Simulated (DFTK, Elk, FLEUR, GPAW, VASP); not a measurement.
# PbS: energy against volume and a worked fit

Symmetry: Fm-3m, No. 225, cubic system. Conventional cell: a = 5.931 Å, b = 5.931 Å, c = 5.931 Å, α = 90.00°, β = 90.00°, γ = 90.00°. Pb (site symmetry m-3m) is surrounded by 6 S at 2.97 Å. S (site symmetry m-3m) has 6 Pb at 2.97 Å as nearest neighbours.

The cell was scaled at fixed shape and fractions and run with VASP, PBE PAW files Pb_d, S, 520 eV; PBEsol, k mesh 8 × 8 × 8 on the cell of 2 atoms, fermi-dirac occupations of 0.05 eV, no spin polarisation, no spin-orbit coupling. The potentials were made for PBE. Energies are those that the program minimises, any entropy of the smearing included.

| V (Å³/atom) | energy over the lowest row (meV/atom) |
| --- | --- |
| 24.5206 | 10.865 |
| 25.0423 | ? |
| 25.5641 | 0.000 |
| 26.0858 | 0.800 |
| 26.6075 | 5.262 |
| 27.1292 | 13.011 |
| 27.6509 | 23.720 |

Q: Fit the third-order Birch-Murnaghan form, give V0, B0 and B′, and predict the energy left open.

A: With y = (V0/V)^(2/3), E = E0 + (9 V0 B0/16) [(y - 1)³ B′ + (y - 1)² (6 - 4y)]. Least squares through the rows shown give V0 = 25.7127 Å³/atom, E0 = -0.166 meV, B0 = 59.13 GPa (1 eV/Å³ = 160.218 GPa) and B′ = 3.98, with a largest miss of 0.009 meV. At V = 25.0423 the form with these constants gives 3.204 meV; the run gave 3.208 meV an atom. Other set-ups at this level, from all their volumes (Å³/atom, GPa): DFTK, PseudoDojo SR PBEsol 0.4.1 standard (PBEsol): V0 25.722, B0 59.34; Elk, all-electron APW+lo, large basis: V0 25.720, B0 59.14; FLEUR, all-electron, FLAPW: V0 25.715, B0 59.15; GPAW, PAW data sets generated for this functional: V0 25.601, B0 58.9. Measured volume: 26.15 Å³/atom (pmc:7248792, doi:10.3390/molecules25092097), so the fit lies -1.7 % from it. Measured modulus: 51 GPa (arxiv:cond-mat/0210013), so the fit lies +15.9 % from it. The runs are for a static lattice.

Wall times with 2 atoms in the input: PBEsol equation of state in GPAW, 3.3 min on one thread. Each time covers all that its run computed. The hosts were shared with other jobs, which can slow a run.
